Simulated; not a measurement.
**LaIrGe3**

Method: PBE, scalar-relativistic; no spin polarisation; PAW, 420 eV, Γ-centred 10×10×10 mesh, 0.05 eV Gaussian smearing. The datasets are the program's generated set soft_2.

```xyz
5
Lattice="-2.2377 2.2377 5.0845 2.2377 -2.2377 5.0845 2.2377 2.2377 -5.0845" Properties=species:S:1:pos:R:3 pbc="T T T"
Ge    2.2377    0.0000    3.4830
Ge    0.0000    2.2377    3.4830
Ge    0.0000    0.0000    0.0051
Ir    0.0000    0.0000    2.4259
La    0.0000    0.0000    5.8873
```

The chain of runs began from a structure of the Materials Project database, expanded in volume; all values here are this work's own. Such entries can be computed or ordered models and not known phases.

Problem. Which orbitals carry the states at the Fermi level, and how many states are there?

Solution. Within 0.1 eV of it: Ge 4p 43 %, Ir 5d 22 %, La 5d 17 % (shares among the projected shells). The density of states at the Fermi level is about 1.5 states/eV per cell, averaged over 0.3 eV.

Density of states (tetrahedra, averaged over 0.5 eV; states/eV per cell of 5 atoms; energy in eV from the Fermi level; projections on Löwdin-orthogonalised atomic orbitals, summed over sites):

| E | total | La 4f | Ge 4p | Ir 5d | La 5d | Ge 4s |
| --- | --- | --- | --- | --- | --- | --- |
| -6.10 | 0.1 | 0.0 | 0.1 | 0.0 | 0.0 | 0.0 |
| -5.60 | 0.6 | 0.0 | 0.4 | 0.1 | 0.0 | 0.0 |
| -5.10 | 1.3 | 0.0 | 0.7 | 0.4 | 0.1 | 0.1 |
| -4.60 | 4.7 | 0.0 | 2.2 | 1.8 | 0.3 | 0.1 |
| -4.10 | 4.5 | 0.0 | 1.7 | 2.2 | 0.2 | 0.1 |
| -3.60 | 3.4 | 0.0 | 1.2 | 1.8 | 0.2 | 0.1 |
| -3.10 | 3.0 | 0.0 | 0.8 | 1.9 | 0.2 | 0.1 |
| -2.60 | 5.6 | 0.0 | 1.4 | 3.2 | 0.5 | 0.2 |
| -2.10 | 3.9 | 0.0 | 1.5 | 1.5 | 0.5 | 0.1 |
| -1.60 | 3.3 | 0.1 | 1.3 | 1.1 | 0.6 | 0.2 |
| -1.10 | 2.8 | 0.1 | 1.2 | 0.7 | 0.6 | 0.2 |
| -0.60 | 1.7 | 0.1 | 0.7 | 0.5 | 0.3 | 0.1 |
| -0.10 | 1.5 | 0.1 | 0.6 | 0.3 | 0.2 | 0.1 |
| 0.40 | 1.8 | 0.2 | 0.7 | 0.4 | 0.3 | 0.1 |
| 0.90 | 2.1 | 0.5 | 0.5 | 0.2 | 0.6 | 0.1 |
| 1.40 | 5.4 | 2.6 | 0.7 | 0.4 | 1.2 | 0.3 |
| 1.90 | 23.4 | 19.9 | 0.8 | 0.6 | 1.4 | 0.4 |
| 2.40 | 5.5 | 2.6 | 0.9 | 0.3 | 1.2 | 0.4 |
| 2.90 | 5.6 | 0.9 | 1.4 | 0.3 | 2.0 | 0.5 |
| 3.40 | 4.6 | 0.3 | 1.4 | 0.2 | 1.9 | 0.4 |
| 3.90 | 3.3 | 0.1 | 1.1 | 0.2 | 1.3 | 0.2 |

Spin–orbit coupling, which matters for such heavy elements, is left out.

Cost: the PBE single point behind this (5 atoms in its input) needed 90 s on 4 threads of Arm Neoverse V1, with a peak memory of 1.2 GiB. Command: `dft run input.yaml --threads 4 --pin off --max-ram 7168MiB --backend cpu --events-out ev --progress --plain --runs-dir out`. The host was shared with other jobs. The program was a development build.
